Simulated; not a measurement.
Wanted: the native input for a run.

| Item | Value |
| --- | --- |
| Task | relaxation of cell and atoms |
| Functional | PBEsol |
| Potentials or basis | built-in PAW |
| Cutoff | 420 eV (not typed: the program's choice for these potentials) |
| k mesh | 9 × 9 × 8 |
| Occupations | fermi-dirac, width 0.05 eV |
| Spin | no spin polarisation |
| Target pressure | 20 GPa |
| Target pressure (GPa) | 20 |

ZnPt:

```
Pt Zn
1.0
     2.86400    0.00000    0.00000
     0.00000    2.86400    0.00000
     0.00000    0.00000    3.51000
Pt Zn
1 1
Direct
  0.00000 0.00000 0.00000
  0.50000 0.50000 0.50000
```

These files were run (other wordings do the same):

input.yaml

```yaml
crystal:
  lattice:
    - [2.864, 0.0, 0.0]
    - [0.0, 2.864, 0.0]
    - [0.0, 0.0, 3.51]
  atoms:
    - { symbol: Pt, position: [0.0, 0.0, 0.0] }
    - { symbol: Zn, position: [0.5, 0.5, 0.5] }
hamiltonian:
  xc: pbesol
  pseudopotentials: { kind: paw }
kpoints:
  mp_grid: { grid: [9, 9, 8] }
scf:
  occupations: { method: fermi_dirac, width: 0.05 }
output:
  forces: true
  stress: true
  eigenvalues: true
relax:
  f_tol: 0.01
  max_steps: 40
  cell: { stress_tol: 0.05, p_target: 20.0 }
```

Potentials or basis: built-in PAW.

Launch:

```bash
$ dft run input.yaml --threads 2 --pin off --max-ram 5632MiB --backend cpu --events-out ev --progress --plain --runs-dir out
```

It gave:

```json
{
  "Relaxed volume": "12.88 Å³/atom",
  "Relaxed cell": "a = 2.778 Å, b = 2.778 Å, c = 3.336 Å, α = 90.00°, β = 90.00°, γ = 90.00°",
  "Space group after relaxing (to 0.05 Å)": "P4/mmm (No. 123)",
  "Energy change on relaxing (the enthalpy is what falls)": "+53.4 meV/atom",
  "Ionic steps": "7",
  "Pressure after relaxing": "20.0 GPa",
  "Band gap on the k mesh": "none (metal or under the smearing width)"
}
```

Caveat: the plane-wave basis is chosen anew once the cell has moved, so the energies of steps on either side of that aren't comparable; the PAW data sets come from PBE, with cores solved anew for the run's functional, which leaves a small shift of forces and pressure.

It took 7.2 s on 2 threads of Arm Neoverse V2, on a shared host, peak memory 0.34 GiB.
